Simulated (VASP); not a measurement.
# FeSi2 (Linzhiite) (P4/mmm) in VASP: notebook, part 2 of 2

VASP 6.6.1. The steps go on from the part before.

**3. Phonons, PBEsol, collinear spin, ferromagnetic start**

Input file POSCAR:

```
FeSi2
1.0
    2.6840000000      0.0000000000      0.0000000000
    0.0000000000      2.6840000000      0.0000000000
    0.0000000000      0.0000000000      5.1280000000
Fe Si
1 2
Direct
    0.0000000000      0.0000000000      0.0000000000
    0.5000000000      0.5000000000      0.7300000000
    0.5000000000      0.5000000000      0.2700000000
```

Input file INCAR.step1:

```
SYSTEM = FeSi2
ALGO     = Normal         ! electronic algorithm
EDIFF    = 1E-8           ! SCF threshold, eV
EDIFFG   = -0.002         ! ionic threshold
ENCUT    = 600            ! plane-wave cutoff, eV
GGA      = PS             ! functional
IBRION   = 2              ! ionic algorithm
ISIF     = 3              ! what is computed and relaxed
ISMEAR   = 0              ! smearing method
ISPIN    = 2              ! spin polarisation
LASPH    = .True.         ! aspherical terms in the spheres
LCHARG   = .False.        ! write CHGCAR
LMAXMIX  = 4              ! l up to which the mixer works
LORBIT   = 11             ! projections on sites
LREAL    = .False.        ! projectors in reciprocal space
LWAVE    = .False.        ! write WAVECAR
MAGMOM   = 3 0 0          ! initial moments
NELM     = 120            ! most SCF steps
NSW      = 40             ! ionic steps
PREC     = Accurate       ! precision mode
SIGMA    = 0.02           ! smearing width, eV
```

Input file INCAR.step2:

```
SYSTEM = FeSi2
ALGO     = Normal         ! electronic algorithm
EDIFF    = 1E-8           ! SCF threshold, eV
ENCUT    = 600            ! plane-wave cutoff, eV
GGA      = PS             ! functional
IBRION   = 6              ! ionic algorithm
ISIF     = 2              ! what is computed and relaxed
ISMEAR   = 0              ! smearing method
ISPIN    = 2              ! spin polarisation
LASPH    = .True.         ! aspherical terms in the spheres
LCHARG   = .False.        ! write CHGCAR
LMAXMIX  = 4              ! l up to which the mixer works
LORBIT   = 11             ! projections on sites
LREAL    = .False.        ! projectors in reciprocal space
LWAVE    = .False.        ! write WAVECAR
MAGMOM   = 3 0 0          ! initial moments
NELM     = 120            ! most SCF steps
NFREE    = 2            
NSW      = 1              ! ionic steps
POTIM    = 0.015          ! step
PREC     = Accurate       ! precision mode
SIGMA    = 0.02           ! smearing width, eV
```

Input file KPOINTS:

```
k-points
0
Gamma
  7 7 4
  0 0 0
```

Potentials or basis: VASP PAW PBE potentials, release 64 (Fe, Si).

Run with:

```sh
> cat potpaw_PBE.64/Fe/POTCAR potpaw_PBE.64/Si/POTCAR > POTCAR
> cp INCAR.step1 INCAR
> mpirun -np 1 vasp_std > vasp.out
> cp CONTCAR POSCAR
> cp INCAR.step2 INCAR
> mpirun -np 1 vasp_std > vasp.out
```

OUTCAR:

```text
SYSTEM = FeSi2
   EDIFF = 1E-8
   ENCUT = 600
   GGA = PS
   IBRION = 6
   ISIF = 2
   ISMEAR = 0
   ISPIN = 2
   LASPH = .True.
   LORBIT = 11
   LREAL = .False.
   NELM = 120
   NFREE = 2
   NSW = 1
   POTIM = 0.015
   PREC = Accurate

 ion  position               nearest neighbor table
   1  0.000  0.000  0.000-   2 2.35   3 2.35   2 2.35   3 2.35   2 2.35   3 2.35   2 2.35   3 2.35

   2  0.500  0.500  0.728-   3 2.33   1 2.35   1 2.35   1 2.35   1 2.35   3 2.77
   3  0.500  0.500  0.272-   2 2.33   1 2.35   1 2.35   1 2.35   1 2.35   2 2.77

[... 1395 lines left out ...]
             X         Y         Z           dx          dy          dz
      0.000000  0.000000  0.000000    -0.000000    0.000000    0.000000
      1.341807  1.341807  3.714448    -0.000000    0.000000    0.707107
      1.341807  1.341807  1.385233     0.000000   -0.000000   -0.707107
[... 43 lines left out ...]
   9 f/i=    0.001950 THz     0.012252 2PiTHz    0.065042 cm-1     0.008064 meV
             X         Y         Z           dx          dy          dz
      0.000000  0.000000  0.000000     0.634910   -0.308592    0.000000
      1.341807  1.341807  3.714448     0.450443   -0.218933    0.000000
      1.341807  1.341807  1.385233     0.450443   -0.218933    0.000000

 ELASTIC MODULI CONTR FROM IONIC RELAXATION (kBar)
 Direction    XX          YY          ZZ          XY          YZ          ZX
 --------------------------------------------------------------------------------
 XX        -135.5163   -135.5163     32.3746      0.0000      0.0000     -0.0000
 YY        -135.5163   -135.5163     32.3746      0.0000      0.0000     -0.0000
 ZZ          32.3746     32.3746     -7.7342      0.0000     -0.0000      0.0000
 XY           0.0000      0.0000      0.0000      0.0000      0.0000      0.0000
 YZ           0.0000      0.0000     -0.0000      0.0000   -484.1092     -0.0000
 ZX          -0.0000     -0.0000      0.0000      0.0000     -0.0000   -484.1092
 --------------------------------------------------------------------------------

 total charge

# of ion       s       p       d       tot
------------------------------------------
    1        0.466   0.698   6.705   7.868
    2        0.734   0.901   0.000   1.634
    3        0.734   0.901   0.000   1.634
--------------------------------------------------
tot          1.933   2.499   6.705  11.137

 magnetization (x)

# of ion       s       p       d       tot
------------------------------------------
    1       -0.001  -0.003   0.184   0.180
    2       -0.001  -0.004   0.000  -0.005
    3       -0.001  -0.004   0.000  -0.005
--------------------------------------------------
tot         -0.004  -0.011   0.184   0.169
```

What came out:

```yaml
Relaxed_volume: 12.24 Å³/atom
Relaxed_cell: a = 2.684 Å, b = 2.684 Å, c = 5.100 Å, α = 90.00°, β = 90.00°, γ = 90.00°
Space_group_after_relaxing_to_0.05_Å: P4/mmm (No. 123)
Net_moment: 0.16 μB per cell
Site_moments: Fe +0.18; Si -0.01 μB
Valence_electrons_inside_the_program's_atomic_spheres: Fe 7.87; Si 1.63
Highest_phonon_frequency_at_Γ_LO-TO_splitting_left_out: 568 cm⁻¹
```

The path:
| step | energy change (eV) | largest force (eV/Å) | pressure (GPa) | volume (Å³) |
| --- | --- | --- | --- | --- |
| 1 | 0.0000 | 0.2710 | -0.95 | 36.94 |
| 2 | -0.0020 | 0.1699 | 0.94 | 36.55 |
| 3 | -0.0041 | 0.0237 | 0.13 | 36.71 |
| 4 | -0.0041 | 0.0184 | 0.15 | 36.71 |
| 5 | -0.0041 | 0.0211 | -0.16 | 36.75 |
| 6 | -0.0041 | 0.0024 | -0.02 | 36.73 |
| 7 | -0.0041 | 0.0021 | 0.01 | 36.73 |
| 8 | -0.0041 | 0.0013 | 0.01 | 36.73 |

Final structure:
```yaml
crystal:
  lattice:
    - [2.68361, 0.00000, 0.00000]
    - [0.00000, 2.68361, 0.00000]
    - [0.00000, 0.00000, 5.09968]
  atoms:
    - { symbol: Fe, position: [0.00000, 0.00000, 0.00000] }
    - { symbol: Si, position: [0.50000, 0.50000, 0.72837] }
    - { symbol: Si, position: [0.50000, 0.50000, 0.27163] }
```

Phonon frequencies in cm⁻¹ (negative: imaginary):
```tsv
q point	frequencies
(0.000, 0.000, 0.000)	0 0 0 230 230 297 297 366 568
```

Caveat: the PAW data sets were made with another functional, which shifts forces and pressure a little.

**4. Elastic constants, PBEsol, collinear spin, ferromagnetic start**

POSCAR is that of step 3.

Input file INCAR.step1:

```
SYSTEM = FeSi2
ALGO = Normal ; EDIFF = 1E-8
EDIFFG = -0.002 ; ENCUT = 600
GGA = PS ; IBRION = 2
ISIF = 3 ; ISMEAR = 0
ISPIN = 2 ; LASPH = .True.
LCHARG = .False. ; LMAXMIX = 4
LORBIT = 11 ; LREAL = .False.
LWAVE = .False. ; MAGMOM = 3 0 0
NELM = 100 ; NSW = 40
PREC = Accurate ; SIGMA = 0.02
```

Input file INCAR.step2:

```
SYSTEM = FeSi2
ALGO = Normal ; EDIFF = 1E-8
ENCUT = 600 ; GGA = PS
IBRION = 6 ; ISIF = 3
ISMEAR = 0 ; ISPIN = 2
LASPH = .True. ; LCHARG = .False.
LMAXMIX = 4 ; LORBIT = 11
LREAL = .False. ; LWAVE = .False.
MAGMOM = 3 0 0 ; NELM = 100
NFREE = 2 ; NSW = 1
POTIM = 0.015 ; PREC = Accurate
SIGMA = 0.02
```

Input file KPOINTS:

```
k-points
0
Gamma
  5 5 3
  0 0 0
```

Run with:

```sh
> cat potpaw_PBE.64/Fe/POTCAR potpaw_PBE.64/Si/POTCAR > POTCAR
> cp INCAR.step1 INCAR
> mpirun -np 1 vasp_std > vasp.out
> cp CONTCAR POSCAR
> cp INCAR.step2 INCAR
> mpirun -np 1 vasp_std > vasp.out
```

Hardware: 1 thread of Intel Xeon 6975P-C (Granite Rapids), shared host.

The run converged. Its results:

```yaml
Relaxed_volume: 12.22 Å³/atom
Relaxed_cell: a = 2.673 Å, b = 2.673 Å, c = 5.129 Å, α = 90.00°, β = 90.00°, γ = 90.00°
Space_group_after_relaxing_to_0.05_Å: P4/mmm (No. 123)
Net_moment: 0.00 μB per cell
Valence_electrons_inside_the_program's_atomic_spheres: Fe 7.87; Si 1.63
Voigt_bulk_modulus: 202 GPa
Highest_phonon_frequency_at_Γ_LO-TO_splitting_left_out: 569 cm⁻¹
```

The path:
| step | energy change (eV) | largest force (eV/Å) | pressure (GPa) | volume (Å³) |
| --- | --- | --- | --- | --- |
| 1 | 0.0000 | 0.2510 | -1.20 | 36.94 |
| 2 | -0.0029 | 0.0790 | 1.03 | 36.45 |
| 3 | -0.0036 | 0.0250 | 0.33 | 36.60 |
| 4 | -0.0037 | 0.0342 | -0.33 | 36.70 |
| 5 | -0.0038 | 0.0085 | -0.04 | 36.65 |
| 6 | -0.0038 | 0.0091 | -0.05 | 36.66 |
| 7 | -0.0038 | 0.0051 | 0.03 | 36.64 |
| 8 | -0.0038 | 0.0003 | 0.00 | 36.65 |

Final structure:
```cif
data_structure
_symmetry_space_group_name_H-M 'P 1'
_symmetry_Int_Tables_number 1
_cell_length_a 2.6729
_cell_length_b 2.6729
_cell_length_c 5.1292
_cell_angle_alpha 90.000
_cell_angle_beta 90.000
_cell_angle_gamma 90.000
_cell_volume 36.65
loop_
_atom_site_label
_atom_site_type_symbol
_atom_site_fract_x
_atom_site_fract_y
_atom_site_fract_z
_atom_site_occupancy
Fe1 Fe 0.00000 0.00000 0.00000 1
Si1 Si 0.50000 0.50000 0.72819 1
Si2 Si 0.50000 0.50000 0.27181 1
```

Phonon frequencies in cm⁻¹ (negative: imaginary):
```
              q point                    frequencies
(0.000, 0.000, 0.000)  0 0 0 228 228 286 286 366 569
```

Elastic tensor in Voigt notation (GPa, in the Cartesian axes of the cell as first typed):
```
387  97  87   0   0   0
 97 387  87   0   0   0
 87  87 504   0   0   0
  0   0   0 120   0   0
  0   0   0   0 120   0
  0   0   0   0   0 132
```

Clamped-ion elastic tensor (GPa):
```
399 108  86   0   0   0
108 399  86   0   0   0
 86  86 504   0   0   0
  0   0   0 163   0   0
  0   0   0   0 163   0
  0   0   0   0   0 132
```

Caveat: the k mesh is coarse (spacing up to 0.47 Å⁻¹), so the values aren't converged; the starting moments collapsed, and a magnetic state may lie lower; the PAW data sets were made with another functional, which shifts forces and pressure a little.
